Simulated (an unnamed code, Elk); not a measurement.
# Spin–orbit splittings in MoS$_{2}$

```xyz
6
Lattice="3.1610 0.0000 0.0000 -1.5805 2.7375 0.0000 0.0000 0.0000 12.2950" Properties=species:S:1:pos:R:3 pbc="T T T"
Mo    0.0000    1.8250    3.0737
Mo    1.5805    0.9125    9.2212
S     0.0000    1.8250    7.7151
S     1.5805    0.9125    1.5676
S     0.0000    1.8250   10.7274
S     1.5805    0.9125    4.5799
```

Atom numbers follow the list: Mo1, Mo2, S3, S4, S5, S6.

The geometry is COD entry 9007660, unchecked; take it as a test cell.

Levels of theory: DFT, PBE, all-electron APW+lo, Dirac cores, scalar-relativistic bands (Elk 11.2.3 with local patches); DFT, PBE, all-electron APW+lo, Dirac cores, scalar-relativistic bands with second-variational spin-orbit coupling (Elk 11.2.3 with local patches).

Sampling and basis: a Γ-centred 9×9×2 k mesh, Fermi–Dirac smearing of 0.0816 eV, R·Kmax = 7.5 on the mean sphere radius, lmax = 10, no spin polarisation; local orbitals for empty d or f shells were added to the species files; the unnamed code's LAPW agrees with Elk's plain run of this crystal within 0.15 eV in the gap (where the two part, Elk's levels and gaps are left out).

Levels between -4 and 3 eV, each run counted from its own valence-band top. Scalar levels are listed once for both spins; with the coupling every spinor state is counted. Levels near the edges of the range can cross them.

**Question.** At Γ (0.000, 0.000, 0.000) the scalar-relativistic levels are -3.81 (×2), -3.80 (×2), -3.45, -2.60 (×2), -2.56 (×2), -1.32, -1.13, 0.00, 1.98 (×2), 2.00 (×2), 2.32 (×2), 2.46 (×2). What are they with spin–orbit coupling?

**Answer.** -3.84 (×2), -3.83 (×2), -3.78 (×2), -3.77 (×2), -3.45 (×2), -2.64 (×2), -2.61 (×2), -2.56 (×2), -2.53 (×2), -1.32 (×2), -1.13 (×2), 0.00 (×2), 1.94 (×2), 1.96 (×2), 2.02 (×2), 2.04 (×2), 2.32 (×4), 2.46 (×4).

**Question.** At K (0.333, 0.333, 0.000) the scalar-relativistic levels are -3.89 (×2), -2.80 (×2), -1.01, -0.87, 0.72 (×2), 1.96, 2.88 (×2), 2.94. What are they with spin–orbit coupling?

**Answer.** -3.91 (×2), -3.87 (×2), -2.82 (×2), -2.79 (×2), -1.04 (×2), -0.84 (×2), 0.71 (×4), 1.96 (×2), 2.79 (×2), 2.95 (×4).

**Question.** Without the coupling the gap is 0.72 eV, indirect from Γ to K (0.333, 0.333, 0). And with it?

**Answer.** 0.71 eV, indirect from Γ to K (0.333, 0.333, 0).

Wall times with 6 atoms in the input: unnamed code, 43 s on 2 threads of Intel Xeon 6975P-C (Granite Rapids). The times give a sense of scale. The hosts were shared, and the unnamed code was a development build.
